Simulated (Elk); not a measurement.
A run of Elk 11.2.3 (patched build):

File run.py:

```python
from ase.io import read
from ase.calculators.elk import ELK, ElkProfile

atoms = read("Rh.xyz", format="extxyz")
params = {
    'tasks': [[0], [120], [121]],
    'xctype': 2,
    'ngridk': [12, 12, 12],
    'rgkmax': 8.0,
    'gmaxvr': 14.0,
    'lmaxapw': 9,
    'lmaxo': 8,
    'nrmtscf': 1.5,
    'nempty': 20,
    'epspot': 1e-06,
    'epsengy': 1e-05,
    'maxscl': 120,
    'stype': 3,
    'swidth': 0.007349864,
    'intraband': True,
    'isgkmax': -3,
    'wplot': [[200, 100, 0], [0.0, 1.0]],
    'optcomp': [[1, 1], [2, 2], [3, 3]],
}
atoms.calc = ELK(profile=ElkProfile(command="elk", sppath="./"), directory=".", **params)
print("energy (eV)", atoms.get_potential_energy())
print("Fermi level (eV)", atoms.calc.get_fermi_level())
```

File Rh.xyz:

```xyz
1
Lattice="0.0312630000 1.9184970000 1.9374090000 1.9293750000 -0.0160420000 1.9847140000 1.8383980000 1.8748240000 0.0749350000" Properties=species:S:1:pos:R:3 pbc="T T T"
Rh     0.0000000000      0.0000000000      0.0000000000
```

The input Rh.in:

```
 'Rh'                                       : spsymb
 'rhodium'                                  : spname
  -45.0000                                  : spzn
   187585.2511                              : spmass
  0.298142E-06    2.3400    45.1320    600    : rminsp, rmt, rmaxsp, nrmt
  15                                        : nstsp
   1   0   1   2.00000  T                   : nsp, lsp, ksp, occsp, spcore
   2   0   1   2.00000  T
   2   1   1   2.00000  T
   2   1   2   4.00000  T
   3   0   1   2.00000  T
   3   1   1   2.00000  T
   3   1   2   4.00000  T
   3   2   2   4.00000  T
   3   2   3   6.00000  T
   4   0   1   2.00000  F
   4   1   1   2.00000  F
   4   1   2   4.00000  F
   4   2   2   4.00000  F
   4   2   3   4.00000  F
   5   0   1   1.00000  F
   1                                        : apword
    0.1500   0  F                           : apwe0, apwdm, apwve
   0                                        : nlx
   6                                        : nlorb
   0   2                                    : lorbl, lorbord
    0.1500   0  F                           : lorbe0, lorbdm, lorbve
    0.1500   1  F
   1   2                                    : lorbl, lorbord
    0.1500   0  F                           : lorbe0, lorbdm, lorbve
    0.1500   1  F
   2   2                                    : lorbl, lorbord
    0.1500   0  F                           : lorbe0, lorbdm, lorbve
    0.1500   1  F
   0   2                                    : lorbl, lorbord
    0.1500   0  F                           : lorbe0, lorbdm, lorbve
   -3.0301   0  T
   1   2                                    : lorbl, lorbord
    0.1500   0  F                           : lorbe0, lorbdm, lorbve
   -1.8089   0  T
   2   2                                    : lorbl, lorbord
    0.1500   0  F                           : lorbe0, lorbdm, lorbve
   -0.2190   0  T
```

Potentials or basis: APW+lo.

Launch:

```sh
$ OMP_NUM_THREADS=4 python run.py
```

Hardware: 4 threads of Arm Neoverse V2, with other jobs on the host.

**Question.** Estimate the wall time of this run.

**Answer.** It took 44 s on 4 threads of Arm Neoverse V2 (shared host), peak memory 0.17 GiB. Counts: scf iterations 16, k points 868, basis 77.
